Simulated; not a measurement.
## In2O3 with Cu replacing In, one structure, two calculations

Cell: a supercell of In2O3 (corundum type, R-3c) built from a structure deposited in the COD, with the ions relaxed around the defect (PBE).

```cif
data_structure
_symmetry_space_group_name_H-M 'P 1'
_symmetry_Int_Tables_number 1
_cell_length_a 7.9710
_cell_length_b 7.9710
_cell_length_c 7.9710
_cell_angle_alpha 87.003
_cell_angle_beta 87.003
_cell_angle_gamma 87.003
_cell_volume 504.44
loop_
_atom_site_label
_atom_site_type_symbol
_atom_site_fract_x
_atom_site_fract_y
_atom_site_fract_z
_atom_site_occupancy
Cu1 Cu 0.35637 0.35679 0.35474 1
In2 In 0.85600 0.85791 0.35482 1
In3 In 0.85968 0.35494 0.85891 1
In4 In 0.35428 0.85760 0.85919 1
In5 In 0.14636 0.14965 0.14864 1
In6 In 0.63585 0.63841 0.14391 1
In7 In 0.64080 0.14260 0.63982 1
In8 In 0.14461 0.63721 0.63807 1
In9 In 0.64174 0.64211 0.64269 1
In10 In 0.14915 0.14675 0.63628 1
In11 In 0.14393 0.63544 0.14722 1
In12 In 0.63626 0.14666 0.14758 1
In13 In 0.85943 0.85828 0.85904 1
In14 In 0.35961 0.35920 0.85725 1
In15 In 0.35682 0.85543 0.35734 1
In16 In 0.85204 0.35655 0.35976 1
O17 O 0.60426 0.39809 0.75176 1
O18 O 0.10225 0.90017 0.74603 1
O19 O 0.09025 0.39729 0.25060 1
O20 O 0.60046 0.89748 0.24733 1
O21 O 0.74811 0.60402 0.39836 1
O22 O 0.25882 0.10297 0.39661 1
O23 O 0.24798 0.60187 0.89754 1
O24 O 0.74660 0.10123 0.90096 1
O25 O 0.39794 0.75230 0.60398 1
O26 O 0.90074 0.24897 0.60458 1
O27 O 0.89812 0.74562 0.10143 1
O28 O 0.39582 0.26567 0.11067 1
O29 O 0.39392 0.59676 0.25732 1
O30 O 0.89902 0.10014 0.24771 1
O31 O 0.89981 0.60068 0.74899 1
O32 O 0.39981 0.10257 0.75590 1
O33 O 0.26246 0.39780 0.58924 1
O34 O 0.74997 0.89742 0.60233 1
O35 O 0.74792 0.39808 0.09979 1
O36 O 0.24792 0.90011 0.10255 1
O37 O 0.60327 0.25058 0.39887 1
O38 O 0.09984 0.75204 0.39862 1
O39 O 0.10614 0.25105 0.89692 1
O40 O 0.60047 0.74900 0.89867 1
```

Sites (sets of like atoms) are named by element and the number of their first atom in this list.

First run. All values are calculated (DFT, PBE, plane waves and PAW, scalar-relativistic, collinear spin, 420 eV cutoff, Γ-centred 3×3×3 k-points, Fermi–Dirac smearing 0.01 eV, cell charge -1), not measured. Start moments as typed (μB): 1 on each Cu, none on the rest.

| site | atom | V_zz (10²¹ V/m²) | η | m (μB) |
| --- | --- | --- | --- | --- |
| Cu | 1 | -17.39 | 0.92 | 0.65 |
| In5 | 5 | 2.49 | 0.52 | 0.00 |
| In14 | 14 | 4.63 | 0.79 | 0.00 |
| In15 | 15 | 4.39 | 0.33 | 0.00 |
| O19 | 19 | -5.68 | 0.57 | 0.01 |
| O20 | 20 | -4.41 | 0.58 | 0.00 |
| O22 | 22 | -4.56 | 0.45 | 0.06 |
| O28 | 28 | -4.51 | 0.57 | 0.09 |
| O29 | 29 | -4.54 | 0.66 | 0.07 |
| O30 | 30 | -4.65 | 0.59 | 0.00 |
| O33 | 33 | -5.36 | 0.74 | 0.10 |
| O36 | 36 | -4.75 | 0.49 | 0.01 |
| O37 | 37 | -3.99 | 0.88 | 0.02 |
| O39 | 39 | -4.70 | 0.37 | 0.01 |

Second run. The same atoms and settings, except that the functional is r2SCAN and the cutoff is 500 eV.

Q: Given the first result, estimate the second.

A: 

| site | atom | V_zz | η | change of V_zz | m (μB) |
| --- | --- | --- | --- | --- | --- |
| Cu | 1 | 23.5 | 0.78 | – | 0.70 |
| In5 | 5 | 2.50 | 0.54 | +0.01 | 0.00 |
| In14 | 14 | 4.64 | 0.76 | +0.01 | 0.00 |
| In15 | 15 | 4.58 | 0.43 | +0.19 | 0.00 |
| O19 | 19 | -5.60 | 0.58 | +0.08 | 0.01 |
| O20 | 20 | -4.14 | 0.59 | +0.27 | 0.00 |
| O22 | 22 | -4.49 | 0.48 | +0.07 | 0.04 |
| O28 | 28 | -4.25 | 0.52 | +0.26 | 0.08 |
| O29 | 29 | -4.05 | 0.74 | +0.49 | 0.05 |
| O30 | 30 | -4.37 | 0.62 | +0.28 | 0.00 |
| O33 | 33 | -4.93 | 0.72 | +0.43 | 0.08 |
| O36 | 36 | -4.48 | 0.52 | +0.27 | 0.00 |
| O37 | 37 | -3.80 | 0.97 | +0.19 | 0.01 |
| O39 | 39 | -4.44 | 0.39 | +0.26 | 0.01 |

The largest change of V_zz along a kept axis is on O29, from -4.54 to -4.05. The whole tensor moves most on Cu, by 6.80 along its most changed direction. In per cent, |V_zz| changes by 0 to +4 on In, -11 to -1 on O (all sites that start above 2, bar those whose gradient vanishes or changes sign or whose main axis turns by over 40°). On Cu the largest principal value lies along another axis in the second run, so the two V_zz can't be compared directly. The table leaves out 26 of the 40 sites, with |V_zz| up to 7.50; their tensors move by 0.28 at most along any direction. The statements above cover all sites. The first run finds no gap above 0.1 eV, the second does.

The defect repeats with the cell of 40 atoms, so it feels its images: sites between two images don't show the values beside a lone defect, and zeros or small values of η there can come from the images' arrangement. In and O carry a gradient in the pure host already, so the values there aren't the defect's effect alone. A uniform background compensates the cell's charge.
For the first run: The centre was started off its lattice site, so that it could distort. The defect cell has no gap above 0.1 eV on its mesh, so the values can hang on the smearing and the k-mesh. Without spin–orbit coupling (the program notes it for In) the gradients can shift by some per cent, and by up to a factor of two as the program warns. The cell keeps the host's lattice, and with the defect in it the PBE pressure is 6 GPa (in a charged cell this depends on the convention for the mean potential).
For the second run: The gap on the mesh is only 0.17 eV, so the electronic state itself may be unsound. The program didn't check the stability of this electronic state in full, so a lower one may lie near. Without spin–orbit coupling (the program notes it for In) the gradients can shift by some per cent, and by up to a factor of two as the program warns.

Run times: of two timed runs behind this (inputs of 40 atoms), the shorter took 2.8 min of wall time and the longer 7.3 min, on 4 threads of Intel Xeon 6975P-C (Granite Rapids). Launch command: `dft run input.yaml --threads 4 --pin off --max-ram 10240MiB --backend cpu --events-out ev --progress --plain --runs-dir out`. The machines were shared with other jobs. The program was a development build.
